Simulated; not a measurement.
**What DFT gives for NaCd4As3**

```
Na Cd As
1.0
     2.24783    3.89335    0.00000
    -2.24783    3.89335    0.00000
     0.00000   -2.59557   11.33048
Na Cd As
1 4 3
Direct
  0.50000 0.50000 0.50000
  0.09568 0.09568 0.28704
  0.90432 0.90432 0.71296
  0.29908 0.29908 0.89724
  0.70092 0.70092 0.10276
  0.22053 0.22053 0.66159
  0.77947 0.77947 0.33841
  0.00000 0.00000 0.00000
```

Single point with PBE, no spin polarisation. Cutoff 420 eV, PAW datasets, 8×8×8 Γ-centred k mesh, fermi-dirac filling (width 0.1 eV).

- Electronic structure: It is a metal, with about 0.23 states/eV a cell as the mean within 0.25 eV of the Fermi level, mostly As p (85 %).
- Formation energy: -0.22 eV an atom against the elements' usual phases (free molecules for gases, crystals otherwise, with no correction for O₂ or N₂), so it is bound against them; other compounds may still compete. Relaxing would lower it.
- Contacts: Cd–As at 2.66 Å: least valence density 0.36 e/Å³ and ELF 0.40 there. Na–As at 3.18 Å: least valence density 0.06 e/Å³ and ELF 0.04 there. Na–Cd at 3.54 Å: least valence density 0.04 e/Å³ and ELF 0.02 there, so no covalent bond. These are pseudo-fields; inside the PAW spheres they differ from the all-electron ones.
- Forces: The largest is on As7 (and as large on other atoms): 0.18 eV/Å, components (0.00, 0.00, 0.18). It makes 103° with the line to a nearest neighbour, Cd2 at 2.66 Å.
- Charges: Bader charges in e: Na +0.83, Cd +0.40 to +0.45, As -0.85. In the mean Na gives up most and As takes most.

Origin: a database entry at a rescaled volume.

The run behind this (8 atoms in its input) took 80 s on one thread (processor not recorded). The program was a development build.
